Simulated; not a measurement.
Crystal: CsMg3.

```
Cs Mg
1.0
     3.75260    0.00000    0.00000
     0.00000    4.90076    0.00000
     0.00000    0.00000    8.43452
Cs Mg
1 3
Direct
  0.50000 0.00000 0.13759
  0.50000 0.50000 0.74904
  0.00000 0.50000 0.44918
  0.00000 0.00000 0.66419
```

The cell comes from a database or a generator and needn't be the stable form of this composition.

Program: an electronic-structure code. Alike in all runs: task band structure; potentials or basis built-in PAW; cell as given; cutoff (eV) 420; smearing fermi-dirac 0.05 eV. Hardware: 2 threads of Arm Neoverse V2, with other jobs on the host.

Q: Order these runs on this cell by their wall time, lowest first.
A. level LDA; spin SOC, no magnetisation; k mesh 5 × 5 × 3
B. level PBE; spin off; k mesh 7 × 6 × 3
C. level LDA; spin off; k mesh 5 × 5 × 3

A: C (18 s), B (38 s), A (160 s).

Not every run made on this cell is shown here.
